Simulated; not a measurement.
The following input was run with an electronic-structure code.

```yaml
crystal:
  lattice:
    - [3.6758468805, 0.0, 0.0]
    - [-1.8379234402, 3.1833767789, 0.0]
    - [0.0, 0.0, 12.33894862]
  atoms:
    - { symbol: Sn, position: [0.33333333, 0.66666667, 0.62501007] }
    - { symbol: Sn, position: [0.66666667, 0.33333333, 0.12501007] }
    - { symbol: S, position: [0.66666667, 0.33333333, 0.74340412] }
    - { symbol: S, position: [0.33333333, 0.66666667, 0.24340412] }
    - { symbol: S, position: [0.0, 0.0, 0.00658781] }
    - { symbol: S, position: [0.0, 0.0, 0.50658781] }
basis:
  ecutwfc: 420
kpoints:
  mp_grid: { grid: [12, 12, 4] }
hamiltonian:
  xc: pbe
  dispersion: d3bj
scf:
  occupations: { method: gaussian, width: 0.02 }
output:
  forces: true
  stress: true
  eigenvalues: true
relax:
  adjacent_minimum: "off"
  f_tol: 0.01
  max_steps: 40
```

Launched with
```bash
dft run input.yaml --threads 1 --pin off --max-ram 2560MiB --backend cpu --events-out ev --progress --plain --runs-dir out
```

These are results of DFT PBE+D3(BJ), scalar-relativistic, plane waves, PAW, not measurements.

Abridged output:

```
Warning: output.stress: scf.convergence.dr2_threshold = 1e-7 eV (the SCF's general default) is looser than the 6e-10 eV advised for a printed stress (1e-10 eV for each atom of the cell: 6). ...
Pseudopotentials: kind: paw
Pseudopotential: Sn, paw, valence charge 14, recommended cutoff 420 eV (normal)
Pseudopotential: S, paw, valence charge 6, recommended cutoff 420 eV (normal)
Functional definition: PBE
Crystal: 6 atoms, lattice volume = 144.386 Å³
Basis set: ecut = 420 eV, 2837 PW (Γ), exchange–correlation on 50×50×180 points (8 copies of the dense FFT grid, shifted against one another)
Bands: 32, of which v1, the nominal top of the filled ones, is band 26 counted from 1 (25 counted from 0)
Symmetry: 12 space group operations
Space group: P63mc (ITA 186), of the structure as read, at distance tolerance 5.2e-5 Å
k-points: 57 of 576 (time reversal used)
Initial density: superposition of atomic densities (neutral atoms: chi_scale 0, normalization atom), corrected by the library's trained network
Initial wavefunctions: pseudopotential atomic-orbital guess
Functional: x = pbe(κ = 0.804, μ = 0.21951497), c = pbe(β = 0.06672455)
SCF iter   1: F=—  HF=-15660.749403 eV  |F-HF|=—  |Δ(HF+E_count)|=         —  Δρ=1.17e-3  dr2=1.06e-3  ethr=1.77e-3  ⟨swp⟩=7.4  Hψ=8603  notcnv=0
SCF iter   2: F=—  HF=-15660.748665 eV  |F-HF|=—  |Δ(HF+E_count)|=   7.38e-4  Δρ=6.47e-4  dr2=4.42e-4  ethr=2.03e-6  ⟨swp⟩=2.3  Hψ=3902  notcnv=0  defer=50
SCF iter   3: F=—  HF=-15660.748897 eV  |F-HF|=—  |Δ(HF+E_count)|=   2.32e-4  Δρ=2.90e-4  dr2=7.04e-5  ethr=8.51e-7  ⟨swp⟩=2.0  Hψ=3200  notcnv=0  defer=50
SCF iter   4: F=—  HF=-15660.748897 eV  |F-HF|=—  |Δ(HF+E_count)|=   3.02e-7  Δρ=1.24e-4  dr2=1.64e-5  ethr=1.35e-7  ⟨swp⟩=2.3  Hψ=3232  notcnv=0  defer=50
SCF iter   5: F=-15660.748889 eV  HF=-15660.748890 eV  |F-HF|=2.37e-7  |Δ(HF+E_count)|=   7.77e-6  Δρ=1.35e-5  dr2=4.71e-7  ethr=3.15e-8  ⟨swp⟩=2.0  Hψ=3199  notcnv=0  defer=50
SCF iter   6: F=-15660.748890 eV  HF=-15660.748890 eV  |F-HF|=1.38e-8  |Δ(HF+E_count)|=   2.19e-8  Δρ=4.47e-6  dr2=2.68e-8  ethr=9.06e-10  ⟨swp⟩=6.6  Hψ=7465  notcnv=0
SCF 1 converged in 6 iterations: F = -15660.748890 eV  dr2 = 2.68e-8
relax step   1: F+E_penalty+E_count = -15660.74888957 eV  Δ(F+E_penalty+E_count) = +0.000e0 eV  max|allowed force component| = 2.382e-1 eV/Å  Δτ_max = 0.0000 Å  (6 SCF iters, dr2 threshold 2.50e-6 eV, accepted)
Initial density: handed on by an earlier stage of this run
Initial wavefunctions: those handed on with the density
SCF iter   1: F=—  HF=-15660.746676 eV  |F-HF|=—  |Δ(HF+E_count)|=         —  Δρ=2.46e-3  dr2=8.37e-3  ethr=1.39e-5  ⟨swp⟩=2.0  Hψ=6448  notcnv=0  defer=105
SCF iter   2: F=—  HF=-15660.744634 eV  |F-HF|=—  |Δ(HF+E_count)|=   2.04e-3  Δρ=1.29e-3  dr2=2.30e-3  ethr=1.39e-5  ⟨swp⟩=2.3  Hψ=2634  notcnv=0  defer=105
SCF iter   3: F=—  HF=-15660.744066 eV  |F-HF|=—  |Δ(HF+E_count)|=   5.68e-4  Δρ=2.00e-4  dr2=1.24e-4  ethr=4.42e-6  ⟨swp⟩=2.2  Hψ=2501  notcnv=0  defer=105
SCF iter   4: F=—  HF=-15660.744061 eV  |F-HF|=—  |Δ(HF+E_count)|=   5.63e-6  Δρ=8.50e-5  dr2=1.07e-5  ethr=2.38e-7  ⟨swp⟩=2.0  Hψ=2339  notcnv=0  defer=105
SCF iter   5: F=-15660.744068 eV  HF=-15660.744068 eV  |F-HF|=3.39e-7  |Δ(HF+E_count)|=   7.02e-6  Δρ=1.41e-5  dr2=4.27e-7  ethr=6.82e-9  ⟨swp⟩=11.8  Hψ=8534  notcnv=0
SCF 2 converged in 5 iterations: F = -15660.744068 eV  dr2 = 4.27e-7
relax step   2: F+E_penalty+E_count = -15660.74406799 eV  Δ(F+E_penalty+E_count) = +4.822e-3 eV  max|allowed force component| = 2.813e-1 eV/Å  Δτ_max = 0.0487 Å  (5 SCF iters, dr2 threshold 3.55e-6 eV, rejected (line search))
SCF iter   1: F=—  HF=-15660.760032 eV  |F-HF|=—  |Δ(HF+E_count)|=         —  Δρ=1.37e-3  dr2=2.59e-3  ethr=5.10e-5  ⟨swp⟩=3.7  Hψ=4197  notcnv=0  defer=106
SCF iter   2: F=—  HF=-15660.759408 eV  |F-HF|=—  |Δ(HF+E_count)|=   6.24e-4  Δρ=7.35e-4  dr2=7.32e-4  ethr=4.99e-6  ⟨swp⟩=1.9  Hψ=3048  notcnv=0  defer=106
SCF iter   3: F=—  HF=-15660.759224 eV  |F-HF|=—  |Δ(HF+E_count)|=   1.84e-4  Δρ=1.21e-4  dr2=4.95e-5  ethr=1.41e-6  ⟨swp⟩=2.1  Hψ=2461  notcnv=0  defer=106
SCF iter   4: F=—  HF=-15660.759205 eV  |F-HF|=—  |Δ(HF+E_count)|=   1.92e-5  Δρ=5.40e-5  dr2=3.95e-6  ethr=9.52e-8  ⟨swp⟩=2.0  Hψ=2336  notcnv=0  defer=106
SCF iter   5: F=—  HF=-15660.759207 eV  |F-HF|=—  |Δ(HF+E_count)|=   2.31e-6  Δρ=9.44e-6  dr2=1.56e-7  ethr=7.60e-9  ⟨swp⟩=2.5  Hψ=2571  notcnv=0  defer=106
SCF iter   6: F=-15660.759207 eV  HF=-15660.759207 eV  |F-HF|=1.98e-8  |Δ(HF+E_count)|=   1.34e-7  Δρ=3.24e-6  dr2=1.28e-8  ethr=1.92e-10  ⟨swp⟩=10.8  Hψ=7757  notcnv=0
SCF 3 converged in 6 iterations: F = -15660.759207 eV  dr2 = 1.28e-8
relax step   3: F+E_penalty+E_count = -15660.75920739 eV  Δ(F+E_penalty+E_count) = -1.032e-2 eV  max|allowed force component| = 6.700e-3 eV/Å  Δτ_max = 0.0213 Å  (6 SCF iters, accepted)
SCF converged after 6 iterations
Free energy (F): -15660.759207 eV
Harris-Foulkes:  -15660.759207 eV  (|F-HF|=1.98e-8)
Internal energy: -15660.759207 eV  (E = F + TS)
E sigma→0 (E₀):  -15660.759207 eV
Fermi energy:    6.289564 eV
--- Per-component energies (eV) ---
  E_band       = -275.953064
  E_kinetic    = 799.841320
  E_local      = -3460.856838  (includes V_loc(G=0)·N_el)
  E_nonlocal   = 53.894854
  E_hartree    = 1808.842150
  E_xc         = -1148.886299
  E_vxc        = -536.759766  (∫ρ·V_xc dr)
  E_paw        = -10686.372566  (= ΣΔE_a)
  E_vpaw       = -749.755844  (= ΣTr[D̂ρ^β])
  E_aug_tail   = 0.000006  (compensation charges beyond the density's cutoff)
  E_ewald      = -3025.384987
  E_disp       = -1.836847  (pairwise vdW)
  E_smearing   =  0.000000  (= −TS)
--- Forces (eV/Å), atoms counted from 1 ---
  atom   1  Sn     0.00000000     0.00000000     0.00038029
  atom   2  Sn     0.00000000     0.00000000     0.00038029
  atom   3  S      0.00000000     0.00000000     0.00631412
  atom   4  S      0.00000000     0.00000000     0.00631412
  atom   5  S      0.00000000     0.00000000    -0.00670219
  atom   6  S      0.00000000     0.00000000    -0.00670219
--- Stress (GPa, compression-positive) ---
       -0.718599       0.000000       0.000000
        0.000000      -0.718599       0.000000
        0.000000       0.000000      -1.104360
  P = ⅓ Tr σ = -0.8472 GPa (-8.472 kbar)
--- Band table (eV; the first three rows and the last of 57) ---
  k-point 0: bands = ["-15.1948", "-15.1948", "-15.1948", "-15.1948", "-15.1548", "-15.1548", "-15.1306", "-15.1306", "-15.1306", "-15.1306", "-7.8625", "-7.7578", "-6.2055", "-5.9802", "0.3065", "1.0301", "4.0496", "5.0499", "5.0499", "5.1187", "5.1187", "5.4173", "5.4173", "5.4979", "5.4979", "5.5229", "7.5651", "8.5692", "9.3628", "9.4383", "10.9580", "10.9580"]
  k-point 1: bands = ["-15.1948", "-15.1948", "-15.1948", "-15.1948", "-15.1548", "-15.1548", "-15.1306", "-15.1306", "-15.1306", "-15.1306", "-7.8485", "-7.7746", "-6.1717", "-6.0126", "0.3961", "0.9014", "4.2537", "5.0584", "5.0584", "5.1065", "5.1065", "5.2665", "5.4312", "5.4312", "5.4876", "5.4876", "7.7698", "8.4571", "9.3737", "9.4272", "10.9696", "10.9696"]
  k-point 2: bands = ["-15.1948", "-15.1948", "-15.1948", "-15.1948", "-15.1548", "-15.1548", "-15.1306", "-15.1306", "-15.1306", "-15.1306", "-7.8129", "-7.8129", "-6.0914", "-6.0914", "0.6304", "0.6304", "4.7393", "4.7393", "5.0807", "5.0807", "5.0807", "5.0807", "5.4611", "5.4611", "5.4611", "5.4611", "8.1531", "8.1531", "9.4003", "9.4003", "10.9975", "10.9975"]
  k-point 56: bands = ["-15.2139", "-15.2139", "-15.2139", "-15.2139", "-15.1314", "-15.1314", "-15.1314", "-15.1314", "-15.1074", "-15.1074", "-5.5146", "-5.5146", "-5.5142", "-5.5142", "-1.2898", "-1.2898", "2.0310", "2.0310", "2.0409", "2.0409", "2.4474", "2.4474", "4.9150", "4.9150", "4.9160", "4.9160", "8.1805", "8.1805", "11.6780", "11.6780", "11.7240", "11.7240"]
--- Relaxed structure (3 steps of the walk, 2 accepted, 0 SCFs on fresh bases) ---
  F+E_penalty+E_count = -15660.75920739 eV   max|allowed force component| = 6.700e-3 eV/Å
  atoms:
    - { symbol: Sn, position: [0.33333333, 0.66666666, 0.62501875] }
    - { symbol: Sn, position: [0.66666666, 0.33333333, 0.12501875] }
    - { symbol: S, position: [0.66666666, 0.33333333, 0.74512293] }
    - { symbol: S, position: [0.33333333, 0.66666666, 0.24512293] }
    - { symbol: S, position: [0.0, 0.0, 0.00486031] }
    - { symbol: S, position: [0.0, 0.0, 0.50486031] }
```

The relaxation met its thresholds.

The run took 85 s on 1 thread of Intel(R) Xeon(R) Processor @ 2.70GHz, with other jobs on the host, peak memory 0.52 GiB.